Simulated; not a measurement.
The system is ZrS2.

```
Zr S
1.0
     3.69138    0.00000    0.00000
    -1.84569    3.19683    0.00000
     0.00000    0.00000    6.04108
Zr S
1 2
Direct
  0.00000 0.00000 0.00000
  0.33333 0.66667 0.23791
  0.66667 0.33333 0.76209
```

The cell is a database's computed one.

* Program: an electronic-structure code
* Task: relaxation of cell and atoms
* Functional: revPBE0
* Potentials or basis: built-in PAW
* Cutoff: 420 eV (not typed: the program's choice for these potentials)
* k mesh: 4 × 4 × 3
* Occupations: fermi-dirac, width 0.05 eV
* Spin: no spin polarisation

At the start: volume 23.76 Å³/atom.

Question: How do energy, volume and symmetry change on relaxing?

Answer: It ends after 15 steps and the volume is 31.06 Å³/atom (+30.7 %); space group P-3m1 (No. 164, to 0.05 Å).

Step by step:
```csv
step,energy change (eV),largest force (eV/Å),volume (Å³)
1,0.0000,0.1353,71.29
2,-0.0056,0.3842,76.78
3,-0.0318,0.0440,76.63
4,-0.0421,0.0365,78.44
5,-0.0491,0.0098,81.83
6,-0.0501,0.0421,83.82
7,-0.0503,0.0213,84.63
8,-0.0504,0.0040,84.42
9,-0.0564,0.0059,84.42
10,-0.0584,0.0116,86.62
11,-0.0598,0.0371,90.01
12,-0.0600,0.0021,90.64
13,-0.0600,0.0147,92.93
14,-0.0599,0.0014,93.19
15,-0.0616,0.0022,93.19
```

Final structure:
```xyz
3
Lattice="3.7053 0.0000 0.0000 -1.8526 3.2089 0.0000 0.0000 0.0000 7.8380" Properties=species:S:1:pos:R:3 pbc="T T T"
Zr    0.0000    0.0000    0.0000
S     0.0000    2.1392    1.4282
S     1.8526    1.0696    6.4098
```

Caveat: the k mesh is coarse (spacing up to 0.49 Å⁻¹), so the values aren't converged; the volume moved by over 15 %; the plane-wave basis is chosen anew once the cell has moved, so the energies of steps on either side of that aren't comparable; the PAW data sets come from PBE, with cores solved anew for the run's functional, which leaves a small shift of forces and pressure.

Run time: the revPBE0 cell relaxation behind this (3 atoms in its input) took 2.5 min of wall time on 2 threads of Arm Neoverse V2, with a peak memory of 1 GiB. Launch command: `dft run input.yaml --threads 2 --pin off --max-ram 5632MiB --backend cpu --events-out ev --progress --plain --runs-dir out`. The host was shared with other jobs. The program was a development build.
